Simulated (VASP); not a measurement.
# Si (P6/mmm) in VASP: further runs, part 4 of 6

VASP 6.6.1. Earlier steps stand in the parts before.

### Step 51. Equation of state, PBE, 15.11 Å³/atom

Contents of INCAR:

```
SYSTEM = Si
PREC = Normal ; ENCUT = 460
EDIFF = 1E-6 ; ISMEAR = 0
SIGMA = 0.05 ; LREAL = .False.
LASPH = .True. ; NELM = 100
ALGO = Normal ; ISIF = 2
LWAVE = .False. ; LCHARG = .False.
GGA = PE ; ADDGRID = .False.
```

Contents of KPOINTS:

```
regular mesh
0
Gamma
  5 5 4
  0 0 0
```

Contents of POSCAR:

```
Si
1.0
    2.6464904709      0.0000000000      0.0000000000
   -1.3232452355      2.2919279786      0.0000000000
    0.0000000000      0.0000000000      2.4907753286
Si
1
Direct
    0.0000000000      0.0000000000      0.0000000000
```

Potentials or basis: VASP PAW PBE potentials, release 64 (Si).

Run with:

```sh
cat potpaw_PBE.64/Si/POTCAR > POTCAR
mpirun -np 1 vasp_std > vasp.out
```

Run time: 4.2 s. Hardware: 1 thread of Intel Xeon Platinum 8488C (Sapphire Rapids), shared host; peak memory 0.1 GiB.

These settings aren't checked as converged: the numbers below hold their error.

Results:

| Item | Value |
| --- | --- |
| Free energy | -4.8341 eV |
| Pressure | 4.7 GPa |
| Band gap on the k mesh | none (metal or under the smearing width) |

Caveat: the k mesh is coarse (spacing up to 0.63 Å⁻¹), so the values aren't converged.

### Step 52. Equation of state, PBE, 14.23 Å³/atom

Contents of INCAR:

```
SYSTEM = Si
PREC = Accurate ; ENCUT = 460
EDIFF = 1E-6 ; ISMEAR = 0
SIGMA = 0.05 ; LREAL = Auto
LASPH = .True. ; NELM = 100
ALGO = Normal ; ISIF = 2
LWAVE = .False. ; LCHARG = .False.
GGA = PE ; ADDGRID = .False.
```

KPOINTS is that of step 51.

Contents of POSCAR:

```
Si
1.0
    2.5940708756      0.0000000000      0.0000000000
   -1.2970354378      2.2465312775      0.0000000000
    0.0000000000      0.0000000000      2.4414400160
Si
1
Direct
    0.0000000000      0.0000000000      0.0000000000
```

Run with:

```sh
cat potpaw_PBE.64/Si/POTCAR > POTCAR
mpirun -np 1 vasp_std > vasp.out
```

Wall time 4.7 s (1 thread of Intel Xeon Platinum 8488C (Sapphire Rapids), shared host); peak memory 0.11 GiB.

The run converged, but some of its settings lie outside the range that counts as converged, so its numbers aren't taken as properties of the crystal.

What came out:

- Free energy: -4.7884 eV
- Pressure: 12.5 GPa
- Band gap on the k mesh: none (metal or under the smearing width)

Caveat: the k mesh is coarse (spacing up to 0.64 Å⁻¹), so the values aren't converged.

### Step 53. Equation of state, PBE, 15.11 Å³/atom

INCAR is that of step 52.

KPOINTS is that of step 52.

Contents of POSCAR:

```
Si
1.0
    2.6464904709      0.0000000000      0.0000000000
   -1.3232452355      2.2919279786      0.0000000000
    0.0000000000      0.0000000000      2.4907753286
Si
1
Direct
    0.0000000000      0.0000000000      0.0000000000
```

Run with:

```sh
cat potpaw_PBE.64/Si/POTCAR > POTCAR
mpirun -np 1 vasp_std > vasp.out
```

It took 5.3 s on 1 thread of Intel Xeon Platinum 8488C (Sapphire Rapids), shared host; peak memory 0.11 GiB.

These settings aren't checked as converged: the numbers below hold their error.

Results:

- Free energy: -4.8347 eV
- Pressure: 4.7 GPa
- Band gap on the k mesh: none (metal or under the smearing width)

Caveat: the k mesh is coarse (spacing up to 0.63 Å⁻¹), so the values aren't converged.

### Step 54. Equation of state, PBE, 14.23 Å³/atom

Contents of INCAR:

```
SYSTEM = Si
PREC = Accurate ; ENCUT = 460
EDIFF = 0.01 ; ISMEAR = 0
SIGMA = 0.05 ; LREAL = .False.
LASPH = .True. ; NELM = 100
ALGO = Normal ; ISIF = 2
LWAVE = .False. ; LCHARG = .False.
GGA = PE ; ADDGRID = .False.
```

KPOINTS is that of step 53.

Contents of POSCAR:

```
Si
1.0
    2.5940708756      0.0000000000      0.0000000000
   -1.2970354378      2.2465312775      0.0000000000
    0.0000000000      0.0000000000      2.4414400160
Si
1
Direct
    0.0000000000      0.0000000000      0.0000000000
```

Potentials or basis: VASP PAW PBE potentials, release 64 (Si).

Run with:

```sh
cat potpaw_PBE.64/Si/POTCAR > POTCAR
mpirun -np 1 vasp_std > vasp.out
```

Run time: 4 s. Hardware: 1 thread of Intel Xeon Platinum 8488C (Sapphire Rapids), shared host; peak memory 0.11 GiB.

The run converged, but some of its settings lie outside the range that counts as converged, so its numbers aren't taken as properties of the crystal.

Results:

```yaml
Free_energy: -4.7913 eV
Pressure: 11.5 GPa
Band_gap_on_the_k_mesh: none (metal or under the smearing width)
```

Caveat: the k mesh is coarse (spacing up to 0.64 Å⁻¹), so the values aren't converged.

### Step 55. Equation of state, PBE, 15.11 Å³/atom

INCAR is that of step 54.

KPOINTS is that of step 54.

Contents of POSCAR:

```
Si
1.0
    2.6464904709      0.0000000000      0.0000000000
   -1.3232452355      2.2919279786      0.0000000000
    0.0000000000      0.0000000000      2.4907753286
Si
1
Direct
    0.0000000000      0.0000000000      0.0000000000
```

Run with:

```sh
cat potpaw_PBE.64/Si/POTCAR > POTCAR
mpirun -np 1 vasp_std > vasp.out
```

Wall time 4.2 s (1 thread of Intel Xeon Platinum 8488C (Sapphire Rapids), shared host); peak memory 0.11 GiB.

These settings aren't checked as converged: the numbers below hold their error.

Results:

- Free energy: -4.8377 eV
- Pressure: 3.6 GPa
- Band gap on the k mesh: none (metal or under the smearing width)

Caveat: the k mesh is coarse (spacing up to 0.63 Å⁻¹), so the values aren't converged.

### Step 56. Equation of state, PBE, 14.23 Å³/atom

INCAR, as its differences from that of step 55:

```diff
@@ -2,3 +2,3 @@
 PREC = Accurate ; ENCUT = 460
-EDIFF = 0.01 ; ISMEAR = 0
+EDIFF = 0.001 ; ISMEAR = 0
 SIGMA = 0.05 ; LREAL = .False.
```

KPOINTS is that of step 55.

Contents of POSCAR:

```
Si
1.0
    2.5940708756      0.0000000000      0.0000000000
   -1.2970354378      2.2465312775      0.0000000000
    0.0000000000      0.0000000000      2.4414400160
Si
1
Direct
    0.0000000000      0.0000000000      0.0000000000
```

Run with:

```sh
cat potpaw_PBE.64/Si/POTCAR > POTCAR
mpirun -np 1 vasp_std > vasp.out
```

It took 4 s on 1 thread of Intel Xeon Platinum 8488C (Sapphire Rapids), shared host; peak memory 0.11 GiB.

The run converged, but some of its settings lie outside the range that counts as converged, so its numbers aren't taken as properties of the crystal.

What came out:

```
Free energy            : -4.7877 eV
Pressure               : 12.6 GPa
Band gap on the k mesh : none (metal or under the smearing width)
```

Caveat: the k mesh is coarse (spacing up to 0.64 Å⁻¹), so the values aren't converged.

### Step 57. Equation of state, PBE, 15.11 Å³/atom

INCAR is that of step 56.

KPOINTS is that of step 56.

Contents of POSCAR:

```
Si
1.0
    2.6464904709      0.0000000000      0.0000000000
   -1.3232452355      2.2919279786      0.0000000000
    0.0000000000      0.0000000000      2.4907753286
Si
1
Direct
    0.0000000000      0.0000000000      0.0000000000
```

Potentials or basis: VASP PAW PBE potentials, release 64 (Si).

Run with:

```sh
cat potpaw_PBE.64/Si/POTCAR > POTCAR
mpirun -np 1 vasp_std > vasp.out
```

Run time: 4.2 s. Hardware: 1 thread of Intel Xeon Platinum 8488C (Sapphire Rapids), shared host; peak memory 0.11 GiB.

The run converged, but some of its settings lie outside the range that counts as converged, so its numbers aren't taken as properties of the crystal.

What came out:

* Free energy: -4.8341 eV
* Pressure: 4.7 GPa
* Band gap on the k mesh: none (metal or under the smearing width)

Caveat: the k mesh is coarse (spacing up to 0.63 Å⁻¹), so the values aren't converged.

### Step 58. Equation of state, PBE, 14.23 Å³/atom

INCAR, as its differences from that of step 57:

```diff
@@ -2,3 +2,3 @@
 PREC = Accurate ; ENCUT = 460
-EDIFF = 0.001 ; ISMEAR = 0
+EDIFF = 1E-4 ; ISMEAR = 0
 SIGMA = 0.05 ; LREAL = .False.
```

KPOINTS is that of step 57.

Contents of POSCAR:

```
Si
1.0
    2.5940708756      0.0000000000      0.0000000000
   -1.2970354378      2.2465312775      0.0000000000
    0.0000000000      0.0000000000      2.4414400160
Si
1
Direct
    0.0000000000      0.0000000000      0.0000000000
```

Run with:

```sh
cat potpaw_PBE.64/Si/POTCAR > POTCAR
mpirun -np 1 vasp_std > vasp.out
```

Wall time 4.2 s (1 thread of Intel Xeon Platinum 8488C (Sapphire Rapids), shared host); peak memory 0.11 GiB.

The run converged, but some of its settings lie outside the range that counts as converged, so its numbers aren't taken as properties of the crystal.

What came out:

```yaml
Free_energy: -4.7878 eV
Pressure: 12.6 GPa
Band_gap_on_the_k_mesh: none (metal or under the smearing width)
```

Caveat: the k mesh is coarse (spacing up to 0.64 Å⁻¹), so the values aren't converged.

### Step 59. Equation of state, PBE, 15.11 Å³/atom

INCAR is that of step 58.

KPOINTS is that of step 58.

Contents of POSCAR:

```
Si
1.0
    2.6464904709      0.0000000000      0.0000000000
   -1.3232452355      2.2919279786      0.0000000000
    0.0000000000      0.0000000000      2.4907753286
Si
1
Direct
    0.0000000000      0.0000000000      0.0000000000
```

Run with:

```sh
cat potpaw_PBE.64/Si/POTCAR > POTCAR
mpirun -np 1 vasp_std > vasp.out
```

Run time: 4.2 s. Hardware: 1 thread of Intel Xeon Platinum 8488C (Sapphire Rapids), shared host; peak memory 0.11 GiB.

The run converged, but some of its settings lie outside the range that counts as converged, so its numbers aren't taken as properties of the crystal.

What came out:

```yaml
Free_energy: -4.8341 eV
Pressure: 4.7 GPa
Band_gap_on_the_k_mesh: none (metal or under the smearing width)
```

Caveat: the k mesh is coarse (spacing up to 0.63 Å⁻¹), so the values aren't converged.

### Step 60. Equation of state, PBE, 14.23 Å³/atom

INCAR, as its differences from that of step 59:

```diff
@@ -2,3 +2,3 @@
 PREC = Accurate ; ENCUT = 460
-EDIFF = 1E-4 ; ISMEAR = 0
+EDIFF = 1E-5 ; ISMEAR = 0
 SIGMA = 0.05 ; LREAL = .False.
```

KPOINTS is that of step 59.

Contents of POSCAR:

```
Si
1.0
    2.5940708756      0.0000000000      0.0000000000
   -1.2970354378      2.2465312775      0.0000000000
    0.0000000000      0.0000000000      2.4414400160
Si
1
Direct
    0.0000000000      0.0000000000      0.0000000000
```

Potentials or basis: VASP PAW PBE potentials, release 64 (Si).

Run with:

```sh
cat potpaw_PBE.64/Si/POTCAR > POTCAR
mpirun -np 1 vasp_std > vasp.out
```

Run time: 4.1 s. Hardware: 1 thread of Intel Xeon Platinum 8488C (Sapphire Rapids), shared host; peak memory 0.11 GiB.

These settings aren't checked as converged: the numbers below hold their error.

What came out:

```
Free energy            : -4.7877 eV
Pressure               : 12.5 GPa
Band gap on the k mesh : none (metal or under the smearing width)
```

Caveat: the k mesh is coarse (spacing up to 0.64 Å⁻¹), so the values aren't converged.

### Step 61. Equation of state, PBE, 15.11 Å³/atom

INCAR is that of step 60.

KPOINTS is that of step 60.

Contents of POSCAR:

```
Si
1.0
    2.6464904709      0.0000000000      0.0000000000
   -1.3232452355      2.2919279786      0.0000000000
    0.0000000000      0.0000000000      2.4907753286
Si
1
Direct
    0.0000000000      0.0000000000      0.0000000000
```

Run with:

```sh
cat potpaw_PBE.64/Si/POTCAR > POTCAR
mpirun -np 1 vasp_std > vasp.out
```

Run time: 4.4 s. Hardware: 1 thread of Intel Xeon Platinum 8488C (Sapphire Rapids), shared host; peak memory 0.11 GiB.

These settings aren't checked as converged: the numbers below hold their error.

What came out:

```
Free energy            : -4.8341 eV
Pressure               : 4.7 GPa
Band gap on the k mesh : none (metal or under the smearing width)
```

Caveat: the k mesh is coarse (spacing up to 0.63 Å⁻¹), so the values aren't converged.

### Step 62. Equation of state, PBE, 14.23 Å³/atom

Contents of INCAR:

```
SYSTEM = Si
PREC = Accurate ; ENCUT = 460
EDIFF = 1E-6 ; ISMEAR = 0
SIGMA = 0.05 ; LREAL = .False.
LASPH = .True. ; NELM = 100
ALGO = Normal ; ISIF = 2
LWAVE = .False. ; LCHARG = .False.
GGA = PE ; ADDGRID = .True.
```

KPOINTS is that of step 61.

Contents of POSCAR:

```
Si
1.0
    2.5940708756      0.0000000000      0.0000000000
   -1.2970354378      2.2465312775      0.0000000000
    0.0000000000      0.0000000000      2.4414400160
Si
1
Direct
    0.0000000000      0.0000000000      0.0000000000
```

Run with:

```sh
cat potpaw_PBE.64/Si/POTCAR > POTCAR
mpirun -np 1 vasp_std > vasp.out
```

It took 4.7 s on 1 thread of Intel Xeon Platinum 8488C (Sapphire Rapids), shared host; peak memory 0.13 GiB.

These settings aren't checked as converged: the numbers below hold their error.

Results:

| Quantity | Value |
| --- | --- |
| Free energy | -4.7877 eV |
| Pressure | 12.5 GPa |
| Band gap on the k mesh | none (metal or under the smearing width) |

Caveat: the k mesh is coarse (spacing up to 0.64 Å⁻¹), so the values aren't converged.

### Step 63. Equation of state, PBE, 15.11 Å³/atom

INCAR is that of step 62.

KPOINTS is that of step 62.

Contents of POSCAR:

```
Si
1.0
    2.6464904709      0.0000000000      0.0000000000
   -1.3232452355      2.2919279786      0.0000000000
    0.0000000000      0.0000000000      2.4907753286
Si
1
Direct
    0.0000000000      0.0000000000      0.0000000000
```

Potentials or basis: VASP PAW PBE potentials, release 64 (Si).

Run with:

```sh
cat potpaw_PBE.64/Si/POTCAR > POTCAR
mpirun -np 1 vasp_std > vasp.out
```

Run time: 5 s. Hardware: 1 thread of Intel Xeon Platinum 8488C (Sapphire Rapids), shared host; peak memory 0.14 GiB.

The run converged, but some of its settings lie outside the range that counts as converged, so its numbers aren't taken as properties of the crystal.

What came out:

- Free energy: -4.8341 eV
- Pressure: 4.7 GPa
- Band gap on the k mesh: none (metal or under the smearing width)

Caveat: the k mesh is coarse (spacing up to 0.63 Å⁻¹), so the values aren't converged.

### Step 64. Equation of state, PBE, 14.23 Å³/atom

Contents of INCAR:

```
SYSTEM = Si
PREC = Accurate ; ENCUT = 460
EDIFF = 1E-6 ; ISMEAR = 0
SIGMA = 0.05 ; LREAL = .False.
LASPH = .False. ; NELM = 100
ALGO = Normal ; ISIF = 2
LWAVE = .False. ; LCHARG = .False.
GGA = PE ; ADDGRID = .False.
```

KPOINTS is that of step 63.

Contents of POSCAR:

```
Si
1.0
    2.5940708756      0.0000000000      0.0000000000
   -1.2970354378      2.2465312775      0.0000000000
    0.0000000000      0.0000000000      2.4414400160
Si
1
Direct
    0.0000000000      0.0000000000      0.0000000000
```

Run with:

```sh
cat potpaw_PBE.64/Si/POTCAR > POTCAR
mpirun -np 1 vasp_std > vasp.out
```

Wall time 4.3 s (1 thread of Intel Xeon Platinum 8488C (Sapphire Rapids), shared host); peak memory 0.1 GiB.

These settings aren't checked as converged: the numbers below hold their error.

What came out:

* Free energy: -4.7878 eV
* Pressure: 12.5 GPa
* Band gap on the k mesh: none (metal or under the smearing width)

Caveat: the k mesh is coarse (spacing up to 0.64 Å⁻¹), so the values aren't converged.

### Step 65. Equation of state, PBE, 15.11 Å³/atom

INCAR is that of step 64.

KPOINTS is that of step 64.

Contents of POSCAR:

```
Si
1.0
    2.6464904709      0.0000000000      0.0000000000
   -1.3232452355      2.2919279786      0.0000000000
    0.0000000000      0.0000000000      2.4907753286
Si
1
Direct
    0.0000000000      0.0000000000      0.0000000000
```

Run with:

```sh
cat potpaw_PBE.64/Si/POTCAR > POTCAR
mpirun -np 1 vasp_std > vasp.out
```

Wall time 4.5 s (1 thread of Intel Xeon Platinum 8488C (Sapphire Rapids), shared host); peak memory 0.11 GiB.

These settings aren't checked as converged: the numbers below hold their error.

Results:

```
Free energy            : -4.8342 eV
Pressure               : 4.7 GPa
Band gap on the k mesh : none (metal or under the smearing width)
```

Caveat: the k mesh is coarse (spacing up to 0.63 Å⁻¹), so the values aren't converged.

### Step 66. Equation of state, PBE, 14.23 Å³/atom

Contents of INCAR:

```
SYSTEM = Si
PREC = Normal ; ENCUT = 460
EDIFF = 1E-4 ; ISMEAR = 0
SIGMA = 0.05 ; LREAL = Auto
LASPH = .True. ; NELM = 100
ALGO = Normal ; ISIF = 2
LWAVE = .False. ; LCHARG = .False.
GGA = PE ; ADDGRID = .False.
```

KPOINTS is that of step 65.

Contents of POSCAR:

```
Si
1.0
    2.5940708756      0.0000000000      0.0000000000
   -1.2970354378      2.2465312775      0.0000000000
    0.0000000000      0.0000000000      2.4414400160
Si
1
Direct
    0.0000000000      0.0000000000      0.0000000000
```

Potentials or basis: VASP PAW PBE potentials, release 64 (Si).

Run with:

```sh
cat potpaw_PBE.64/Si/POTCAR > POTCAR
mpirun -np 1 vasp_std > vasp.out
```

Wall time 4.1 s (1 thread of Intel Xeon Platinum 8488C (Sapphire Rapids), shared host); peak memory 0.1 GiB.

The run converged, but some of its settings lie outside the range that counts as converged, so its numbers aren't taken as properties of the crystal.

What came out:

| Item | Value |
| --- | --- |
| Free energy | -4.7881 eV |
| Pressure | 12.5 GPa |
| Band gap on the k mesh | none (metal or under the smearing width) |

Caveat: the k mesh is coarse (spacing up to 0.64 Å⁻¹), so the values aren't converged.

### Step 67. Equation of state, PBE, 15.11 Å³/atom

INCAR is that of step 66.

KPOINTS is that of step 66.

Contents of POSCAR:

```
Si
1.0
    2.6464904709      0.0000000000      0.0000000000
   -1.3232452355      2.2919279786      0.0000000000
    0.0000000000      0.0000000000      2.4907753286
Si
1
Direct
    0.0000000000      0.0000000000      0.0000000000
```

Run with:

```sh
cat potpaw_PBE.64/Si/POTCAR > POTCAR
mpirun -np 1 vasp_std > vasp.out
```

Wall time 3.9 s (1 thread of Intel Xeon Platinum 8488C (Sapphire Rapids), shared host); peak memory 0.1 GiB.

The run converged, but some of its settings lie outside the range that counts as converged, so its numbers aren't taken as properties of the crystal.

Results:

| Item | Value |
| --- | --- |
| Free energy | -4.8347 eV |
| Pressure | 4.8 GPa |
| Band gap on the k mesh | none (metal or under the smearing width) |

Caveat: the k mesh is coarse (spacing up to 0.63 Å⁻¹), so the values aren't converged.

### Step 68. Equation of state, PBE, 14.23 Å³/atom

Contents of INCAR:

```
SYSTEM = Si
PREC = Accurate ; ENCUT = 340
EDIFF = 1E-6 ; ISMEAR = 0
SIGMA = 0.05 ; LREAL = .False.
LASPH = .True. ; NELM = 100
ALGO = Normal ; ISIF = 2
LWAVE = .False. ; LCHARG = .False.
GGA = PE ; ADDGRID = .False.
```

Contents of KPOINTS:

```
regular mesh
0
Gamma
  6 6 5
  0 0 0
```

Contents of POSCAR:

```
Si
1.0
    2.5940708756      0.0000000000      0.0000000000
   -1.2970354378      2.2465312775      0.0000000000
    0.0000000000      0.0000000000      2.4414400160
Si
1
Direct
    0.0000000000      0.0000000000      0.0000000000
```

Run with:

```sh
cat potpaw_PBE.64/Si/POTCAR > POTCAR
mpirun -np 1 vasp_std > vasp.out
```

Run time: 4.1 s. Hardware: 1 thread of Intel Xeon Platinum 8488C (Sapphire Rapids), shared host; peak memory 0.1 GiB.

The run converged, but some of its settings lie outside the range that counts as converged, so its numbers aren't taken as properties of the crystal.

Results:

- Free energy: -4.9710 eV
- Pressure: 8.3 GPa
- Band gap on the k mesh: none (metal or under the smearing width)

Caveat: the k mesh is coarse (spacing up to 0.51 Å⁻¹), so the values aren't converged.

### Step 69. Equation of state, PBE, 15.11 Å³/atom

INCAR is that of step 68.

KPOINTS is that of step 68.

Contents of POSCAR:

```
Si
1.0
    2.6464904709      0.0000000000      0.0000000000
   -1.3232452355      2.2919279786      0.0000000000
    0.0000000000      0.0000000000      2.4907753286
Si
1
Direct
    0.0000000000      0.0000000000      0.0000000000
```

Potentials or basis: VASP PAW PBE potentials, release 64 (Si).

Run with:

```sh
cat potpaw_PBE.64/Si/POTCAR > POTCAR
mpirun -np 1 vasp_std > vasp.out
```

It took 4 s on 1 thread of Intel Xeon Platinum 8488C (Sapphire Rapids), shared host; peak memory 0.1 GiB.

The run converged, but some of its settings lie outside the range that counts as converged, so its numbers aren't taken as properties of the crystal.

What came out:

| Quantity | Value |
| --- | --- |
| Free energy | -4.9980 eV |
| Pressure | 1.6 GPa |
| Band gap on the k mesh | none (metal or under the smearing width) |

Caveat: the k mesh is coarse (spacing up to 0.50 Å⁻¹), so the values aren't converged.

### Step 70. Equation of state, PBE, 14.23 Å³/atom

INCAR, as its differences from that of step 69:

```diff
@@ -1,3 +1,3 @@
 SYSTEM = Si
-PREC = Accurate ; ENCUT = 340
+PREC = Accurate ; ENCUT = 520
 EDIFF = 1E-6 ; ISMEAR = 0
```

Contents of KPOINTS:

```
regular mesh
0
Gamma
  5 5 4
  0 0 0
```

Contents of POSCAR:

```
Si
1.0
    2.5940708756      0.0000000000      0.0000000000
   -1.2970354378      2.2465312775      0.0000000000
    0.0000000000      0.0000000000      2.4414400160
Si
1
Direct
    0.0000000000      0.0000000000      0.0000000000
```

Run with:

```sh
cat potpaw_PBE.64/Si/POTCAR > POTCAR
mpirun -np 1 vasp_std > vasp.out
```

It took 4.2 s on 1 thread of Intel Xeon Platinum 8488C (Sapphire Rapids), shared host; peak memory 0.11 GiB.

These settings aren't checked as converged: the numbers below hold their error.

What came out:

| Item | Value |
| --- | --- |
| Free energy | -4.7878 eV |
| Pressure | 12.5 GPa |
| Band gap on the k mesh | none (metal or under the smearing width) |

Caveat: the k mesh is coarse (spacing up to 0.64 Å⁻¹), so the values aren't converged.

### Step 71. Equation of state, PBE, 15.11 Å³/atom

INCAR is that of step 70.

KPOINTS is that of step 70.

Contents of POSCAR:

```
Si
1.0
    2.6464904709      0.0000000000      0.0000000000
   -1.3232452355      2.2919279786      0.0000000000
    0.0000000000      0.0000000000      2.4907753286
Si
1
Direct
    0.0000000000      0.0000000000      0.0000000000
```

Run with:

```sh
cat potpaw_PBE.64/Si/POTCAR > POTCAR
mpirun -np 1 vasp_std > vasp.out
```

Run time: 4.4 s. Hardware: 1 thread of Intel Xeon Platinum 8488C (Sapphire Rapids), shared host; peak memory 0.11 GiB.

These settings aren't checked as converged: the numbers below hold their error.

What came out:

- Free energy: -4.8341 eV
- Pressure: 4.7 GPa
- Band gap on the k mesh: none (metal or under the smearing width)

Caveat: the k mesh is coarse (spacing up to 0.63 Å⁻¹), so the values aren't converged.

(Continued in part 5 of 6.)
